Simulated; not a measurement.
**Two states of NbCrF6**

```
Nb Cr F
1.0
    -2.74994    2.74994    4.19575
     2.74994   -2.74994    4.19575
     2.74994    2.74994   -4.19575
Nb Cr F
1 1 6
Direct
  0.00000 0.00000 0.00000
  0.50000 0.50000 0.00000
  0.24400 0.24400 0.48800
  0.24400 0.75600 0.00000
  0.75600 0.75600 0.51200
  0.75600 0.24400 0.00000
  0.21600 0.21600 0.00000
  0.78400 0.78400 0.00000
```

The numbers come from plane-wave PAW DFT: r2SCAN, with U_eff = 5.79 eV on Cr d (atomic projectors), 500 eV, 5×5×5 Γ-centred k points, fermi-dirac occupations (width 0.1 eV). Nothing was relaxed.

State A: Nb1 down, Cr2 up (collinear spin). State B: Nb1 up, Cr2 up (collinear spin).

Problem. Compare the two self-consistent states.

Solution. State A is lower by 6.5 meV an atom at zero smearing. So small a gap isn't resolved on this mesh where a state is a metal.

| state | free energy (meV/atom) | largest moment in a small sphere (μB) | net moment (μB/cell) | gap on mesh (eV) | pressure (GPa) | largest force (eV/Å) |
| --- | --- | --- | --- | --- | --- | --- |
| A | 0.0 | 3.18 | 3.06 | 0.31 | 18.6 | 3.63 |
| B | 6.1 | 3.19 | 5.00 | 0.29 | 18.9 | 3.64 |

Origin: a database entry at a rescaled volume. Caveats: forces this large suggest misplaced atoms in the database entry; atoms or cell far from equilibrium; another magnetic order, which this cell may not hold, can open a gap; the k mesh is coarse if the cell is a metal; the gap is not wide against the smearing.

Timing: of two timed runs behind this (inputs of 8 atoms), the shorter needed 3.3 min of wall time and the longer 3.8 min, on one thread (processor not recorded). Launch command: `dft run input.yaml --threads 1 --pin off --max-ram 2560MiB --backend cpu --events-out ev --progress --plain --runs-dir out`. The program was a development build.
